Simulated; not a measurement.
# CdO₂H₂ in 6 trial structures

CdO₂H₂ was placed in 6 structures, taken from a database of computed structures, borrowed from other compounds or built from prototypes, and relaxed with PBEsol and then r2SCAN+rVV10 in a plane-wave code, symmetry kept. Energies are static, from a final single point; gaps are the least over its mesh and special points. Computed values for non-magnetic cells; some structures come from databases, others from prototypes and may be hypothetical.

| start | ends in | volume (Å³/atom) | energy, r2SCAN+rVV10 (meV/atom) | gap, r2SCAN+rVV10 (eV) | shaken (PBEsol) |
| --- | --- | --- | --- | --- | --- |
| database cell P-3m1 (5 atoms) | P-3m1 | 9.70 | 3 | 2.24 | returns (10 atoms) |
| database cell P1 (10 atoms) (b) | Cm | 9.80 | 0 | 2.26 | not tested |
| BaAg2O2 type (No. 141) | I4_1/amd | 8.01 | 165 | 1.75 | not tested |
| database cell P1 (10 atoms) | Cm | 9.80 | 0 | 2.26 | not tested |
| BaCu2S2 type (No. 139) | I4/mmm | 7.07 | 977 | 0.58 | not tested |
| MnH2O2 type (No. 1) | P-3m1 | 9.70 | 3 | 2.24 | returns (10 atoms) |

Energies count from the lowest cell; the last column tells what a randomly displaced small cell does when relaxed without symmetry, which tests only the distortions that fit it.

The two lowest cells, from database cell P1 (10 atoms) and database cell P-3m1 (5 atoms), differ by 3 meV an atom, too little for a functional to decide. Other structures, not tried here, could lie lower.

The start from database cell P1 (10 atoms) (b) relaxes into the same structure as database cell P1 (10 atoms). The start from MnH2O2 type (No. 1) relaxes into the same structure as database cell P-3m1 (5 atoms).

The cells in order of energy (the first three):
- database cell P1 (10 atoms): Cm, 9.80 Å³ an atom. Around Cd lie 6 O at 2.24–2.43 Å; around H lie 1 O at 0.97 Å; around H lie 1 O at 0.98 Å; around O lie 1 H at 0.97 Å and 4 Cd at 2.36–2.43 Å; around O lie 1 H at 0.97 Å and 2 Cd at 2.37 Å; around O lie 1 H at 0.98 Å and 3 Cd at 2.24–2.27 Å.
- database cell P-3m1 (5 atoms): P-3m1, 9.70 Å³ an atom. Cd is surrounded by 6 O at 2.30 Å; H is surrounded by 1 O at 0.97 Å; O is surrounded by 1 H at 0.97 Å and 3 Cd at 2.30 Å.
- BaAg2O2 type (No. 141): I4_1/amd, 8.01 Å³ an atom. Cd has 6 O at 2.25–2.51 Å; H has 2 O at 1.24 Å; O has 2 H at 1.24 Å and 3 Cd at 2.25–2.51 Å.

The lowest symmetric cell:
```yaml
crystal:
  lattice:
    - [3.40520, -0.03317, 0.00089]
    - [-0.11475, 5.65958, -0.06662]
    - [-1.64598, -2.75317, 5.11757]
  atoms:
    - { symbol: Cd, position: [0.16938, 0.15138, 0.31320] }
    - { symbol: Cd, position: [0.86263, 0.84459, 0.69965] }
    - { symbol: H, position: [0.51597, 0.71524, 0.00644] }
    - { symbol: H, position: [0.36805, 0.32353, 0.00642] }
    - { symbol: H, position: [0.88478, 0.37590, 0.72871] }
    - { symbol: H, position: [0.16251, 0.65363, 0.28414] }
    - { symbol: O, position: [0.52457, 0.88600, 0.00642] }
    - { symbol: O, position: [0.08353, 0.31281, 0.00642] }
    - { symbol: O, position: [0.80169, 0.39640, 0.57044] }
    - { symbol: O, position: [0.23770, 0.83239, 0.44240] }
```

The runs are scalar-relativistic, without spin-orbit coupling.

Wall time of the runs with 5 to 10 atoms in the input: r2SCAN+rVV10 single point (6 runs), 9 to 72 s each; PBEsol relaxation (8 runs), 7.3 s to 1.8 min each; r2SCAN+rVV10 relaxation (6 runs), 24 s to 5.8 min each. They ran on 2 to 4 threads of Arm Neoverse V1 or Arm Neoverse V2. Launch command of the longest: `dft run input.yaml --threads 4 --pin off --max-ram 4608MiB --backend cpu --events-out ev --progress --plain --runs-dir out`. The times give a sense of scale, and aren't a controlled comparison. The hosts were shared with other jobs. The program was a development build.
